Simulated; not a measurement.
**LaN under changes of volume**

One of the cells (18.666 Å³/atom); the others are scaled copies at fixed shape and fractional positions:

```
CELL_PARAMETERS angstrom
4.45848 0.00000 0.00000
0.00000 4.45848 0.00000
0.00000 0.00000 3.75611
ATOMIC_POSITIONS crystal
La 0.00000 0.50000 0.73851
La 0.50000 0.00000 0.26149
N 0.00000 0.00000 0.00000
N 0.50000 0.50000 0.00000
```

The cell comes from a database or a generator and needn't be the stable form of this composition.

```yaml
Program: an electronic-structure code
Functional: PBE
Potentials_or_basis: all-electron LAPW, scalar-relativistic
Cutoff: 253 eV (chosen from the basis error)
Basis_error_allowed: 0.001 eV/atom
k_mesh: 6 × 6 × 7
Occupations: fermi-dirac, width 0.05 eV
Spin: no spin polarisation
```

```csv
volume (Å³/atom),energy over the lowest point (meV/atom),pressure (GPa),gap on the mesh (eV),largest force (eV/Å)
17.546,25.11,7.6,1.69,0.749
17.919,10.74,4.8,1.69,0.473
18.293,2.57,2.3,1.69,0.217
18.666,0.00,0.0,1.69,0.020
19.039,2.48,-2.1,1.69,0.240
19.413,9.53,-3.9,1.61,0.444
19.786,?,?,?,?
```

**Question.** What does the run at 19.786 Å³/atom give?

**Answer.** Energy over the lowest point 20.71 meV/atom; pressure -5.6 GPa; gap on the mesh 1.53 eV; largest force 0.633 eV/Å.

Worked out: A Birch-Murnaghan fit of order 3 (a polynomial in V^(-2/3)) to the other rows has its minimum at 18.66 Å³/atom with B0 = V·E''(V) = 108 GPa and B' = 4.2 at fixed shape and positions, which overstates the stiffness. It gives 20.67 meV/atom at 19.786 Å³/atom, against the run's 20.71, and -dE/dV = -5.6 GPa, against -5.6. The gap follows no smooth curve through the other rows.

Energies are extrapolated to zero smearing.

Caveats: spin-orbit coupling is left out, which moves the levels of the heavy elements; an odd mesh through Γ misses points on the zone boundary, where band edges often lie.

Cost: 7 timed runs behind this (PBE single point; inputs of 4 atoms) took 8.6 to 11 s of wall time each (median 9.1 s), on 4 threads of AMD EPYC 7R43 (Zen 3). Launch command: `dft run input.yaml --threads 4 --pin off --max-ram 12288MiB --backend cpu --events-out ev --progress --plain --runs-dir out`. The hosts were shared with other jobs. The program was a development build.
